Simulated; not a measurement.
Method: DFT PBE, scalar-relativistic, plane waves, PAW. Settings: cutoff 420 eV, Γ-centred meshes spaced at most about 0.3 Å⁻¹ (2π included), Gaussian smearing. No spin polarisation.

Each guess is relaxed in cell and atoms at zero pressure, on a coarse mesh first where it starts far from rest and then on a converged one. The steps can't lower the symmetry of the start, but it can rise. Energies are static (0 K, no zero-point motion).

Two unrelaxed guesses for Be3N2:

A.

```xyz
5
Lattice="2.9149 0.0000 0.0000 0.0000 2.9149 0.0000 0.0000 0.0000 4.1223" Properties=species:S:1:pos:R:3 pbc="T T T"
Be    0.0000    0.0000    0.0000
Be    1.4574    1.4574    2.0611
Be    0.0000    0.0000    2.0611
N     1.4574    0.0000    3.0917
N     0.0000    1.4574    1.0306
```

B.

```xyz
10
Lattice="-4.2551 4.2551 4.2551 4.2551 -4.2551 4.2551 4.2551 4.2551 -4.2551" Properties=species:S:1:pos:R:3 pbc="T T T"
Be    4.2551    2.1276    3.1913
Be    2.1276    3.1913    4.2551
Be    3.1913    4.2551    2.1276
Be    5.3189    0.0000    2.1276
Be    2.1276    5.3189    0.0000
Be    0.0000    2.1276    5.3189
N     3.1913    3.1913    3.1913
N     1.0638    5.3189   -1.0638
N     5.3189   -1.0638    1.0638
N    -1.0638    1.0638    5.3189
```

Question: Which guess leads to the lower structure, and by how much?

Answer: A ends lower, by 0.37 eV/atom. A: P-4m2 at 7.0 Å³/atom → P-4m2 at 6.9 Å³/atom; B: I4_132 at 30.8 Å³/atom → I4_132 at 31.9 Å³/atom. Counting N atoms around Be (those within 1.25 times the shortest such distance or 1.15 times the sum of covalent radii), the end of A has Be 4 and the end of B has Be 2. End of A. Conventional cell: a = 2.885 Å, c = 4.169 Å. Be on its first site is surrounded by 4 N at 1.83 Å and 2 Be at 2.08 Å; Be on its second site has 4 N at 1.73 Å and 4 Be at 2.04 Å; N has 4 Be at 1.73 Å and 2 Be at 1.83 Å; 1 more site not described. End of B. Conventional cell: a = 8.605 Å. Be has 2 N at 1.52 Å; N has 3 Be at 1.52 Å.

Cells without such a test can be saddle points. Shaken at random and relaxed again, the end of B came back. Neither end is the lowest form computed: that has space group Ia-3 (No. 206), is reached from a Materials Project cell and lies 146 meV/atom below the better end. Some structure types and database cells were kept out of the candidates from the start, so a known form may be missing.
